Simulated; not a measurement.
CeSb:

```
Ce Sb
1.0
     0.00000    3.19950    3.19950
     3.19950    0.00000    3.19950
     3.19950    3.19950    0.00000
Ce Sb
1 1
Direct
  0.00000 0.00000 0.00000
  0.50000 0.50000 0.50000
```

Below is the output of the program for this cell. Logs are shortened: lines on timing, memory, paths and dates and some standing lists are left out, and cuts for length are marked.

```text
Warning: RAYON_NUM_THREADS=2 ignored (pool sized by the plan → 2); use --threads N
scf.n_extra_bands = 6 over 14 filled bands (N_el = 27.0): the run solves 20 bands
Engine: dft, aarch64-unknown-linux-gnu
Pseudopotentials: kind: paw
Pseudopotential: Ce, paw, valence charge 12, recommended cutoff 420 eV (normal), Ce.paw
Pseudopotential: Sb, paw, valence charge 15, recommended cutoff 420 eV (normal), Sb.paw
Functional definition: BLYP
  parameter beta = 0.0042
  parameter a = 0.04918
  parameter b = 0.132
  parameter c = 0.2533
  parameter d = 0.349
  exchange = b88_x(beta = beta)
  correlation = lyp_c(a = a, b = b, c = c, d = d)
Crystal: 2 atoms, lattice volume = 65.505 Å³
Basis set: ecut = 420 eV, 1243 PW (Γ), exchange–correlation on 64×64×64 points (8 copies of the dense FFT grid, shifted against one another)
Bands: 20, of which v1, the nominal top of the filled ones, is band 14 counted from 1 (13 counted from 0)
Symmetry: 48 space group operations
Space group: Fm-3m (ITA 225), of the structure as read, at distance tolerance 4.0e-5 Å
Magnetic group: BNS 225.116 (UNI 1618), of the structure as read, at distance tolerance 4.0e-5 Å
k-points: 20 of 343
Non-local potential: Ce, projectors of the file, l = 0: 3, l = 1: 2, l = 2: 2, l = 3: 3
Non-local potential: Sb, projectors of the file, l = 0: 2, l = 1: 2, l = 2: 2, l = 3: 2
PAW form: soft (Blöchl's): semilocal exchange-correlation on the pseudo side does not see the compensation charge
PAW frozen core: Ce, regenerated for the run's functional, and the local potential with it (the file was generated under x = pbe(κ = 0.804, μ = 0.2195149727645171), c = pbe(β = 0.06672455060314922))
PAW frozen core: Sb, regenerated for the run's functional, and the local potential with it (the file was generated under x = pbe(κ = 0.804, μ = 0.2195149727645171), c = pbe(β = 0.06672455060314922))
PAW one-centre angular grid: Ce, 590 points (default); XC on 64 Gauss nodes
PAW one-centre angular grid: Sb, 590 points (default); XC on 64 Gauss nodes
Initial density: superposition of atomic densities (chi_scale 0.1, normalization cell, long waves kept (reshape's long-wave potential 0.00 eV rms))
Starting moments: Σ|m| = 1 μB on 1 of 2 sites
Initial wavefunctions: pseudopotential atomic-orbital guess
[... 23 lines left out ...]
SCF iter  17: F=-13098.255819 eV  HF=-13098.255819 eV  |F-HF|=3.58e-10  |Δ(HF+E_count)|=   1.05e-7  Δρ=1.91e-6 (↑1.91e-6 ↓6.81e-7)  dr2=1.16e-9  dr2_m=6.76e-10  M=0.914 μB ∫|m|=0.976 μB  ethr=1.89e-10  ⟨swp⟩=3.0  Hψ=3196  notcnv=0
SCF 1 converged in 17 iterations: F = -13098.255819 eV  dr2 = 1.16e-9
  greatest PAW one-centre occupation: 0.997 electrons in one spin orbital (limit 2), on the Sb atom at site 1 (counted from 0), in its partial waves of l = 2
NSCF: frozen V_eff on 142 k-points
SCF converged after 17 iterations
Magnetization: 0.9141 μB (13.9571 up, 13.0429 down)
Absolute magnetization: 0.9732 μB (∫|ρ↑−ρ↓|, with the PAW one-centre terms)
Spin contamination: 0.0113 ħ² per cell (⟨S²⟩ above its minimum at these occupations)
Per-site moments (μB) at R_I (Å): [(0.8853251830553398, 1.3197937499999999), (-0.0254771706694459, 1.3197937499999999)]
Free energy (F): -13098.255819 eV
Harris-Foulkes:  -13098.255819 eV  (|F-HF|=3.58e-10)
Internal energy: -13098.222956 eV  (E = F + TS)
E sigma→0 (E₀):  -13098.239388 eV
Entropy (-TS):   -0.032863 eV (-16.431 meV/atom)
Fermi energy:    11.207211 eV
--- Per-component energies (eV) ---
  E_band       = -181.481096
  E_kinetic    = 576.773949
  E_local      = -2114.886001  (includes V_loc(G=0)·N_el)
  E_nonlocal   = 324.491818
  E_hartree    = 914.297303
  E_xc         = -355.263249
  E_vxc        = -335.618001  (∫ρ·V_xc dr)
  E_paw        = -10098.734968  (= ΣΔE_a)
  E_vpaw       = -460.837269  (= ΣTr[D̂ρ^β])
  E_aug_tail   = -0.000001  (compensation charges beyond the density's cutoff)
  E_ewald      = -2344.941360
  E_core_change = 0.039554  (= ΣΔE_core)
  E_smearing   = -0.032863  (= −TS)
  E_closure    = -0.000000  (closes the sum)
  Σ components = -13098.255819   (vs F -13098.255819, Δ=0.00e0)
--- Forces (eV/Å), atoms counted from 1 ---
  atom   1  Ce    -0.00000000    -0.00000000    -0.00000000
  atom   2  Sb     0.00000000    -0.00000000    -0.00000000
  max |Σ_I F_I| component: 5.76e-29 eV/Å
--- Stress (GPa, compression-positive) ---
        4.072569      -0.000000       0.000000
       -0.000000       4.072569       0.000000
       -0.000000      -0.000000       4.072569
  P = ⅓ Tr σ = 4.0726 GPa (40.726 kbar)
--- Band table (eV; the first three rows and the last of 40) ---
  k-point 0 ↑: bands = ["-23.7548", "-16.7964", "-16.7964", "-16.7651", "-16.7651", "-16.7651", "-6.4499", "-6.4499", "-6.4499", "1.6816", "10.5109", "10.5109", "10.5109", "11.0180", "11.8505", "11.8505", "11.8505", "12.0721", "12.0721", "12.0721"]
  k-point 1 ↑: bands = ["-23.7519", "-16.7969", "-16.7969", "-16.7650", "-16.7647", "-16.7647", "-6.5085", "-6.4501", "-6.4501", "1.8940", "9.8891", "10.2014", "10.2014", "11.0144", "11.6608", "11.7426", "11.7426", "11.8286", "11.8286", "11.8520"]
  k-point 2 ↑: bands = ["-23.7453", "-16.7981", "-16.7981", "-16.7647", "-16.7639", "-16.7639", "-6.6347", "-6.4506", "-6.4506", "2.4185", "8.5980", "9.5806", "9.5806", "11.0474", "11.4723", "11.5294", "11.5294", "11.7214", "11.7214", "11.8553"]
  k-point 19 ↓: bands = ["-23.3384", "-16.8020", "-16.7959", "-16.7686", "-16.7676", "-16.7659", "-6.3111", "-6.3094", "-6.2134", "2.5921", "8.8331", "9.3925", "9.5296", "11.7855", "11.8790", "11.9811", "11.9913", "12.0084", "12.1627", "12.5879"]
```

Q: What input gives this log?

A: Band structure with BLYP, collinear spin, ferromagnetic start. The files as run (others can give the same):

input.yaml
```yaml
crystal:
  lattice:
    - [0.0, 3.1995, 3.1995]
    - [3.1995, 0.0, 3.1995]
    - [3.1995, 3.1995, 0.0]
  atoms:
    - { symbol: Ce, position: [0.0, 0.0, 0.0], spin: 1.0 }
    - { symbol: Sb, position: [0.5, 0.5, 0.5] }
hamiltonian:
  xc: blyp
  pseudopotentials: { kind: paw }
magnetization:
  spin_polarized: true
kpoints:
  mp_grid: { grid: [7, 7, 7] }
  band_path:
    path:
      - [[0.0, 0.0, 0.0], [0.5, 0.0, 0.5], [0.5, 0.25, 0.75], [0.375, 0.375, 0.75], [0.0, 0.0, 0.0], [0.5, 0.5, 0.5], [0.625, 0.25, 0.625], [0.5, 0.25, 0.75], [0.5, 0.5, 0.5], [0.375, 0.375, 0.75]]
      - [[0.625, 0.25, 0.625], [0.5, 0.0, 0.5]]
    npoints: 14
scf:
  occupations: { method: fermi_dirac, width: 0.05 }
  n_extra_bands: 6
output:
  forces: true
  stress: true
  eigenvalues: true
  fatbands: false
```

Potentials or basis: built-in PAW.
Command:
```console
$ dft run input.yaml --threads 2 --pin off --max-ram 5632MiB --backend cpu --events-out ev --progress --plain --runs-dir out
```

Caveat: the magnetic or orbital state may not be the lowest; spin-orbit coupling is left out, which moves the levels of the heavy elements; without U or exact exchange the f levels are misplaced, which can close gaps and shift moments and volumes; the PAW data sets come from PBE, with cores solved anew for the run's functional, which leaves a small shift of forces and pressure.

The BLYP band structure behind this (2 atoms in its input) took 7.7 s on 2 threads of Arm Neoverse V2, with a peak memory of 0.49 GiB. The host was shared, so the time is rough. The program was a development build.
